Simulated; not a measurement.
# Two inputs for Li3H4Rh

Cell: a Materials Project structure (computed, not necessarily an observed phase), taken as it stands.

```
CELL_PARAMETERS angstrom
1.86713 -4.43591 0.00000
1.86713 4.43591 0.00000
0.00000 0.00000 8.76664
ATOMIC_POSITIONS crystal
Li 0.16199 0.83801 0.92957
Li 0.83801 0.16199 0.07043
Li 0.16199 0.83801 0.57043
Li 0.83801 0.16199 0.42957
Li 0.48791 0.51209 0.75000
Li 0.51209 0.48791 0.25000
H 0.93517 0.06483 0.62278
H 0.06483 0.93517 0.37722
H 0.93517 0.06483 0.87722
H 0.06483 0.93517 0.12278
H 0.66705 0.33295 0.88701
H 0.33295 0.66705 0.11299
H 0.66705 0.33295 0.61299
H 0.33295 0.66705 0.38701
Rh 0.79675 0.20325 0.75000
Rh 0.20325 0.79675 0.25000
```

Sites (sets of like atoms) are named by element and the number of their first atom in this list.

Reference run. Method: Kohn–Sham DFT, PBE, plane waves and PAW, scalar-relativistic, 420 eV cutoff, Γ-centred 8×8×3 k-points, Fermi–Dirac smearing 0.05 eV.

Task: The input is changed as follows: `basis.ecutrho_ratio`: not typed → 12; `scf.n_extra_bands`: not typed → 2. What happens to V_zz (10²¹ V/m²) and η?

Result: 

| site | atom | V_zz reference | η reference | V_zz changed | η changed |
| --- | --- | --- | --- | --- | --- |
| Li1 | 1 | 0.15 | 0.56 | 0.15 | 0.60 |
| Li5 | 5 | 0.17 | 0.97 | 0.17 | 0.93 |
| H7 | 7 | 1.06 | 0.19 | 1.06 | 0.19 |
| H11 | 11 | 0.84 | 0.28 | 0.84 | 0.28 |
| Rh | 15 | 15.10 | 0.05 | 15.09 | 0.05 |

No V_zz moves by more than 0.02. SCF iterations: 7 and 7.

On the reference run: Without spin–orbit coupling (the program notes it for Rh) the gradients can shift by some per cent, and by up to a factor of two, as the program warns. With these PAW files V_zz is typically within 2 to 3 % of all-electron values, but misses above 10 % occur on Li, Rh. With a gap of 0.7 eV on this mesh, small gradients can still move by 0.1 × 10²¹ V/m² or more as the k-mesh gets denser.

Timing: of two timed runs behind this (inputs of 16 atoms), the shorter took 13 s of wall time and the longer 16 s, on one thread of Arm Neoverse V2. Launch command: `dft run input.yaml --threads 1 --pin off --max-ram 2560MiB --backend cpu --events-out ev --progress --plain --runs-dir out`. The hosts were shared, so the times are rough. The program was a development build.
